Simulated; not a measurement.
The system is SiO2.

```xyz
9
Lattice="4.9166 0.0000 0.0000 -2.4583 4.2579 0.0000 0.0000 0.0000 5.4316" Properties=species:S:1:pos:R:3 pbc="T T T"
Si    2.3049    0.0000    3.6211
Si    1.3058    2.2618    0.0000
Si   -1.1524    1.9961    1.8105
O     3.2409    0.6154    2.4561
O     2.7632    2.4989    0.6455
O     1.3708    1.1435    4.2666
O     0.3049    1.7589    1.1650
O     0.7826    3.6424    4.7861
O    -1.0875    3.1144    2.9756
```

The cell comes from a database or a generator and needn't be the stable form of this composition.

| Property | Result |
| --- | --- |
| Program | unnamed code |
| Task | relaxation of cell and atoms |
| Functional | revPBE |
| Potentials or basis | built-in PAW |
| Cutoff | 420 eV (not typed: the program's choice for these potentials) |
| k mesh | 6 × 6 × 5 |
| Occupations | fermi-dirac, width 0.05 eV |
| Spin | no spin polarisation |

At the start: volume 12.63 Å³/atom.

Question: How do energy, volume and symmetry change on relaxing?

Answer: It ends after 11 steps and the volume is 13.88 Å³/atom (+9.9 %); space group P3_221 (No. 154, to 0.05 Å).

The path:
| step | energy change (eV) | largest force (eV/Å) | volume (Å³) |
| --- | --- | --- | --- |
| 1 | 0.0000 | 0.3748 | 113.71 |
| 2 | -0.0842 | 0.1710 | 116.47 |
| 3 | -0.1110 | 0.0755 | 119.65 |
| 4 | -0.1180 | 0.0516 | 121.58 |
| 5 | -0.1175 | 0.0182 | 122.60 |
| 6 | -0.1177 | 0.0036 | 122.57 |
| 7 | -0.1644 | 0.0038 | 122.57 |
| 8 | -0.1636 | 0.0079 | 124.13 |
| 9 | -0.1618 | 0.0127 | 124.80 |
| 10 | -0.1613 | 0.0012 | 124.95 |
| 11 | -0.1696 | 0.0011 | 124.95 |

Final structure:
```cif
data_structure
_symmetry_space_group_name_H-M 'P 1'
_symmetry_Int_Tables_number 1
_cell_length_a 5.0888
_cell_length_b 5.0888
_cell_length_c 5.5717
_cell_angle_alpha 90.000
_cell_angle_beta 90.000
_cell_angle_gamma 120.000
_cell_volume 124.95
loop_
_atom_site_label
_atom_site_type_symbol
_atom_site_fract_x
_atom_site_fract_y
_atom_site_fract_z
_atom_site_occupancy
Si1 Si 0.48397 0.00000 0.66667 1
Si2 Si 0.51603 0.51603 0.00000 1
Si3 Si 0.00000 0.48397 0.33333 1
O1 O 0.75837 0.17438 0.47275 1
O2 O 0.82562 0.58398 0.13942 1
O3 O 0.41602 0.24163 0.80609 1
O4 O 0.24163 0.41602 0.19391 1
O5 O 0.58398 0.82562 0.86058 1
O6 O 0.17438 0.75837 0.52725 1
```

Caveat: the plane-wave basis is chosen anew once the cell has moved, so the energies of steps on either side of that aren't comparable; the pressure holds a Pulay correction of +0.5 GPa for the finite cutoff; the PAW data sets come from PBE, with cores solved anew for the run's functional, which leaves a small shift of forces and pressure.

Cost: the revPBE cell relaxation behind this (9 atoms in its input) took 33 s on 4 threads of Arm Neoverse V2, with a peak memory of 0.44 GiB. Command: `dft run input.yaml --threads 4 --pin off --max-ram 11264MiB --backend cpu --events-out ev --progress --plain --runs-dir out`. The host was shared, and the program was a development build.
